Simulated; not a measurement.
# K3P: the cell at several levels of theory

One table from this session's results is given with a row withheld; the runs are named, their logs left out.

Program: an electronic-structure code. PAW datasets, plane waves, zero pressure. Spin-unpolarised throughout; all numbers are computed.

## The system as given

The symmetry is P6_3/mmc (No. 194, hexagonal); a = 5.674 Å, c = 10.022 Å in the conventional setting, 34.93 Å³ an atom. Near K stand 4 P at 3.32–3.69 Å and 7 K at 3.38–3.69 Å; near K stand 3 P at 3.28 Å and 6 K at 3.69 Å; near P stand 11 K at 3.28–3.69 Å.

Structure file:

```cif
data_structure
_symmetry_space_group_name_H-M 'P6_3/mmc'
_symmetry_Int_Tables_number 194
_cell_length_a 5.6740
_cell_length_b 5.6740
_cell_length_c 10.0220
_cell_angle_alpha 90.000
_cell_angle_beta 90.000
_cell_angle_gamma 120.000
_cell_volume 279.43
loop_
_atom_site_label
_atom_site_type_symbol
_atom_site_symmetry_multiplicity
_atom_site_Wyckoff_symbol
_atom_site_fract_x
_atom_site_fract_y
_atom_site_fract_z
_atom_site_occupancy
K1 K 4 f 0.33333 0.66667 0.58114 1
K2 K 2 b 0.00000 0.00000 0.75000 1
P1 P 2 c 0.66667 0.33333 0.75000 1
```

Set-up of the first run:

input.yaml

```yaml
crystal:
  lattice:
    - [5.674026418, 0.0, 0.0]
    - [-2.837013209, 4.9138510197, 0.0]
    - [0.0, 0.0, 10.02199969]
  atoms:
    - { symbol: K, position: [0.33333333, 0.66666667, 0.58114058] }
    - { symbol: K, position: [0.66666667, 0.33333333, 0.08114058] }
    - { symbol: K, position: [0.66666667, 0.33333333, 0.41885942] }
    - { symbol: K, position: [0.33333333, 0.66666667, 0.91885942] }
    - { symbol: K, position: [0.0, 0.0, 0.75] }
    - { symbol: K, position: [0.0, 0.0, 0.25] }
    - { symbol: P, position: [0.66666667, 0.33333333, 0.75] }
    - { symbol: P, position: [0.33333333, 0.66666667, 0.25] }
kpoints:
  mp_grid: { grid: [6, 6, 2] }
hamiltonian:
  xc: pbe
scf:
  occupations: { method: fermi_dirac, width: 0.02 }
relax:
  f_tol: 0.005
  cell: {}
```

Launch:

```bash
> dft run input.yaml --threads 2 --pin off --max-ram 29491MiB --backend cpu --events-out ev --progress --plain --runs-dir out
```

Among the steps run: PBE: cell and atoms; r2SCAN: cell and atoms; Relaxation with PBEsol; Relaxing with LDA.

One of the session's tables, all rows but one given; the rest of the session is left out.

```
 level  a (Å)   c (Å)  volume (Å³/atom)
   PBE      ?       ?                 ?
r2SCAN  5.674  10.035            34.980
PBEsol  5.632   9.965            34.210
   LDA  5.508   9.738            31.980
```

Q: Estimate the row for PBE from the others.

**Answer.** a (Å): 5.729; c (Å): 10.144; volume (Å³/atom): 36.042. In the column «a (Å)» it is the highest.

What this shows: The first relaxation changed the volume by +3.2 % from the start. LDA gives the smallest cell and PBE the largest; they differ by 12.7 % in volume, a mean of 4.1 % in length.

Wall-clock times with 8 atoms in the input: PBE relaxation, 12 s; LDA relaxation, 14 s; PBEsol relaxation, 25 s; r2SCAN relaxation, 49 s. They ran on 2 threads of AMD EPYC 7R13 (Zen 3). Each time covers all that its run computed. The hosts were shared with other jobs. The program was a development build.
